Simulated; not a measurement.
# Formation energy of KNi2S2

The computed numbers are results of PBE, scalar-relativistic (collinear spin) in a plane-wave PAW code at 420 eV, Γ-centred 10×10×10 mesh, 0.05 eV Gaussian smearing; PAW files: the program's generated set soft_2.

The chain of runs began from a cell as deposited in COD, expanded in volume.

The structure is tetragonal, space group I4/mmm (No. 139). The conventional cell has a = 3.825 Å, b = 3.825 Å, c = 12.616 Å, α = 90.00°, β = 90.00°, γ = 90.00°. K (site symmetry 4/mmm) is surrounded by 8 S at 3.33 Å and 8 Ni at 3.69 Å and 4 K at 3.82 Å. Around Ni (site symmetry -4m2) lie 4 S at 2.26 Å. Around S (site symmetry 4mm) lie 4 Ni at 2.26 Å. (Shells end 15 % past the nearest neighbour.)

The elements were computed in their standard states with the same datasets, cutoff and functional. The compound's run is ferromagnetic, with site spin moments Ni 0.40; S 0.08 μB. Total energies depend on the potentials used, so only differences within one code and one set of settings carry meaning.

Energy of the relaxed cell (5 atoms, smearing extrapolated to zero): -15024.389 eV. Elements, in eV/atom: K -1537.782, Ni -5839.721, S -902.059.

**Question.** What is the formation energy?

**Answer.** [-15024.389 − (1 × -1537.782 + 2 × -5839.721 + 2 × -902.059)] / 5 = -0.61 eV/atom, or -59 kJ per mole of atoms.

The value is for 0 K, without zero-point energy. Uncorrected semilocal values for oxides, chalcogenides and halides often miss by tenths of an eV an atom. A negative value shows stability against the elements alone, not against other compounds or structures.

The run wasn't fully tested for a lower electronic state. Site moments are of spin, integrated over atomic spheres.

Timing: the run behind this (5 atoms in its input, 3 SCF iterations) took 52 s of wall time on 4 threads of Arm Neoverse V2, with a peak memory of 1.6 GiB. Launch command: `dft run input.yaml --threads 4 --pin off --max-ram 7168MiB --backend cpu --events-out ev --progress --plain --runs-dir out`. The host was shared with other jobs. The program was a development build.
